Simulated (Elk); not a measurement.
## KCl in Elk: the effect of functional

KCl:

```
CELL_PARAMETERS angstrom
3.83920 0.00000 0.00000
0.00000 3.83920 0.00000
0.00000 0.00000 3.83920
ATOMIC_POSITIONS crystal
K 0.00000 0.00000 0.00000
Cl 0.50000 0.50000 0.50000
```

Measurements of this composition are mostly on another form, of space group No. 225.

Alike in all runs:

| Quantity | Value |
| --- | --- |
| Program | Elk 11.2.3 (patched build) |
| Task | band structure |
| Potentials or basis | APW+lo |
| rgkmax | 8 |
| k mesh | 7 × 7 × 7 |
| Occupations | fermi-dirac, width 0.05 eV |
| Spin | no spin polarisation |

**Question.** One run gave: gap on the mesh 4.66 eV. Which functional did it use?
A. LDA
B. PBEsol
C. TB-mBJ

**Answer.** B.

```csv
functional,gap on the mesh (eV)
LDA,4.39
PBEsol,4.66
TB-mBJ,7.71
```

Caveats: this is a model potential without an energy functional, so only levels have meaning (some runs).

Wall-clock times with 2 atoms in the input: LDA band structure, 9.3 s; PBEsol band structure, 9.6 s; TB-mBJ band structure, 35 s. They ran on 2 threads of Arm Neoverse V2. Launch command: `OMP_NUM_THREADS=2 elk`. This isn't a like-for-like benchmark. The hosts were shared with other jobs.
